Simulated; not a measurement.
Where the states of LiGaO2 lie

```
CELL_PARAMETERS angstrom
1.45565 0.84042 4.82200
-1.45565 0.84042 4.82200
0.00000 -1.68084 4.82200
ATOMIC_POSITIONS crystal
Li 0.00000 0.00000 0.00000
Ga 0.50000 0.50000 0.50000
O 0.24170 0.24170 0.24170
O 0.75830 0.75830 0.75830
```

Conventional cell: a = 2.911 Å, b = 2.911 Å, c = 14.466 Å, α = 90.00°, β = 90.00°, γ = 120.00°. Li (atom 1) is surrounded by 6 O at 2.14 Å. Ga (atom 2) is surrounded by 6 O at 2.00 Å. O (atom 3) is surrounded by 3 Ga at 2.00 Å and 3 Li at 2.14 Å.

The geometry is COD entry 1541860, unchecked; take it as a test cell.

Theory: DFT, PBE, all-electron LAPW, scalar-relativistic.

Settings: a Γ-centred 10×10×10 k mesh, Fermi–Dirac smearing of 0.03 eV, basis error target 1 meV/atom, no spin polarisation.

States per eV and cell, averaged over 0.6 eV, from -5.9 to -0.1 eV, with energies (bin centres) from the valence-band top; empty bins are left out. The partial columns, the largest 5 alone, are projections on Löwdin-orthogonalised atomic shells (those that the program's projection atoms carry: the occupied ones and, for some elements, an empty d or f shell; other empty shells have no column), summed over atoms of an element. Weights on diffuse s and p shells depend on that basis and aren't pure angular character.

```
E (eV)  total  O 2p  Ga 4p  Ga 4s  O 2s  Ga 3d
  -5.7   1.20  0.77   0.01   0.35  0.04   0.02
  -5.1   1.19  0.75   0.04   0.28  0.10   0.01
  -4.5   1.79  1.20   0.22   0.18  0.14   0.02
  -3.9   1.31  0.95   0.25   0.02  0.05   0.02
  -3.3   1.05  0.82   0.15   0.02  0.02   0.01
  -2.7   1.56  1.28   0.18   0.02  0.02   0.01
  -2.1   2.47  2.11   0.22   0.02  0.04   0.02
  -1.5   1.68  1.48   0.11   0.01  0.02   0.01
  -0.9   3.49  3.25   0.07   0.01  0.02   0.05
  -0.3   4.27  4.10   0.03   0.00  0.01   0.07
```

Problem. Which of the resolved shells contributes most in the top eV of the valence band?

Solution. O 2p, with 95 % of all states there; Ga 3d follows with 2 %.

Cost: the run behind this (4 atoms in its input) took 92 s of wall time on one thread of Arm Neoverse V1, with a peak memory of 0.79 GiB. Launch command: `dft run input.yaml --threads 1 --pin off --max-ram 3072MiB --backend cpu --events-out ev --progress --plain --runs-dir out`. The host was shared with other jobs. The program was a development build.
